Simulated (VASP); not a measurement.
# Spin susceptibility from a Zeeman field: field typed in tesla, read as eV

BEXT is an energy in eV, and a field of one tesla is only some hundred-thousandths of an eV for a spin.

Each of these inputs has this fault, where another one for the same material works. The last column compares the two results.

| Material | Functional | What happens |
|---|---|---|
| Os, P6_3/mmc (no. 194) | PBE | stoner enhancement 1.094 in place of 1.352; spin response 0.8075 in place of 1.043 muB per atom per eV |
| Ba, Im-3m (no. 229) | LDA | spin response 0.4 in place of 1.72 muB per atom per eV; stoner enhancement 1 in place of 1.525 |
| K, Im-3m (no. 229) | PBEsol | spin response 0.2 in place of 1.946 muB per atom per eV; stoner enhancement 1 in place of 2.115 |
| Al₂Pt, Fm-3m (no. 225) | LDA | spin response 0.4923 in place of 0.7093 muB per atom per eV; stoner enhancement 1.053 in place of 1.318 |
| W, Im-3m (no. 229) | LDA | stoner enhancement 1.139 in place of 1.304; spin response 1.07 in place of 0.999 muB per atom per eV |
| Hf, Im-3m (no. 229) | LDA | stoner enhancement 1.011 in place of 2.464; spin response 0.8 in place of 4.706 muB per atom per eV |
| Na, Im-3m (no. 229) | PBEsol | spin response 0.2 in place of 1.372 muB per atom per eV; stoner enhancement 1 in place of 2.069 |
| Tl, P6_3/mmc (no. 194) | LDA | spin response 0.49 in place of 0.5505 muB per atom per eV |

The input for Os that works:

INCAR.step1:
```
SYSTEM = Os
ALGO     = Normal         ! electronic algorithm
EDIFF    = 1E-7           ! SCF threshold, eV
ENCUT    = 430            ! plane-wave cutoff, eV
GGA      = PE             ! functional
ISMEAR   = 1              ! smearing method
ISPIN    = 2              ! spin polarisation
LASPH    = .TRUE.         ! aspherical terms in the spheres
LCHARG   = .TRUE.         ! write CHGCAR
LMAXMIX  = 4              ! l up to which the mixer works
LORBIT   = 11             ! projections on sites
LREAL    = .FALSE.        ! projectors in reciprocal space
LWAVE    = .FALSE.        ! write WAVECAR
MAGMOM   = 2*0            ! initial moments
NBANDS   = 16             ! bands
NELM     = 200            ! most SCF steps
PREC     = Accurate       ! precision mode
SIGMA    = 0.1            ! smearing width, eV
```

INCAR.step2, as INCAR.step1 but for:
```
- LCHARG = .TRUE.
+ BEXT = -0.01
+ ICHARG = 11
+ LCHARG = .FALSE.
```

INCAR.step3, as INCAR.step2 but for:
```
- BEXT = -0.01
+ BEXT = 0.01
```

INCAR.step4, as INCAR.step3 but for:
```
- BEXT = 0.01
- ICHARG = 11
+ BEXT = -0.01
+ ICHARG = 1
```

INCAR.step5, as INCAR.step4 but for:
```
- BEXT = -0.01
+ BEXT = 0.01
```

KPOINTS:
```
Automatic mesh
0
Gamma
  21 21 12
  0 0 0
```

POSCAR:
```
Os
1.0
    2.7341000000      0.0000000000      0.0000000000
   -1.3670500000      2.3678000565      0.0000000000
    0.0000000000      0.0000000000      4.3197000000
Os
2
Direct
    0.6666666667      0.3333333333      0.7500000000
    0.3333333333      0.6666666667      0.2500000000
```

Commands (each step's output is kept before the next begins):
```
cat potpaw_PBE.64/Os/POTCAR > POTCAR
cp INCAR.step1 INCAR
mpirun -np 4 vasp_std > vasp.out
cp INCAR.step2 INCAR
mpirun -np 4 vasp_std > vasp.out
cp INCAR.step3 INCAR
mpirun -np 4 vasp_std > vasp.out
cp INCAR.step4 INCAR
mpirun -np 4 vasp_std > vasp.out
cp INCAR.step5 INCAR
mpirun -np 4 vasp_std > vasp.out
```

Changes against the working input:
```
(step 2)
- BEXT = -0.01
+ BEXT = -5
(step 3)
- BEXT = 0.01
+ BEXT = 5
(step 4)
- BEXT = -0.01
+ BEXT = -5
(step 5)
- BEXT = 0.01
+ BEXT = 5
```

The faulty run was also given a lower NELM, to keep it short.

The working inputs serve as the yardstick here. Their own meshes and cutoffs needn't be converged.

Run times: 24 timed runs behind this took 29 s to 93 min of wall time each (median 3.5 min), on 4 MPI ranks of various AMD EPYC and Intel Xeon processors. For example: PBEsol relaxation (2 runs), 31 to 52 min each; LDA relaxation (5 runs), 24 to 93 min each; PBE relaxation (2 atoms), 68 min. This isn't a like-for-like benchmark. The hosts were shared with other jobs.
